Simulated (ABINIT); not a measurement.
The system is Bi.

```xyz
2
Lattice="2.2675 1.3091 3.9380 -2.2675 1.3091 3.9380 0.0000 -2.6183 3.9380" Properties=species:S:1:pos:R:3 pbc="T T T"
Bi    0.0000    0.0000    9.0495
Bi    0.0000    0.0000    2.7645
```

| Property | Result |
| --- | --- |
| Program | ABINIT 10.8.3 (patched build) |
| Task | relaxation of cell and atoms |
| Functional | LDA |
| Potentials or basis | JTH PAW LDA v2.0 |
| Cutoff | 816 eV |
| k mesh | 6 × 6 × 6 |
| Occupations | fermi-dirac, width 0.05 eV |
| Spin | no spin polarisation |

At the start: pressure -1.5 GPa; volume 35.07 Å³/atom.

**Question.** How do energy, volume and symmetry change on relaxing?

**Answer.** Over 12 steps the energy falls by 6.1 meV/atom and the volume is 33.77 Å³/atom (-3.7 %); space group R-3m (No. 166, to 0.05 Å).

The path:
| step | energy change (eV) | largest force (eV/Å) | pressure (GPa) | volume (Å³) |
| --- | --- | --- | --- | --- |
| 1 | 0.0000 | 0.0320 | -1.54 | 70.14 |
| 2 | -0.0029 | 0.0092 | -1.31 | 69.81 |
| 3 | -0.0103 | 0.1135 | 0.05 | 67.98 |
| 4 | -0.0106 | 0.1001 | -0.02 | 68.03 |
| 5 | -0.0117 | 0.0236 | -0.16 | 67.98 |
| 6 | -0.0120 | 0.0024 | -0.09 | 67.78 |
| 7 | -0.0120 | 0.0045 | -0.02 | 67.65 |
| 8 | -0.0120 | 0.0026 | 0.01 | 67.61 |
| 9 | -0.0120 | 0.0011 | 0.04 | 67.56 |
| 10 | -0.0121 | 0.0047 | 0.07 | 67.51 |
| 11 | -0.0121 | 0.0054 | 0.06 | 67.51 |
| 12 | -0.0121 | 0.0024 | 0.03 | 67.54 |

Final structure:
```
Bi
1.0
     2.24354    1.29531    3.87364
    -2.24354    1.29531    3.87364
     0.00000   -2.59062    3.87364
Bi
2
Direct
  0.76472 0.76472 0.76472
  0.23528 0.23528 0.23528
```

Time and hardware: the LDA cell relaxation behind this (2 atoms in its input) took 24 min of wall time on one thread of Intel Xeon Platinum 8259CL (Skylake/Cascade Lake). The command was `abinit run.abi > log 2>&1`. The host was shared, so the time is rough.
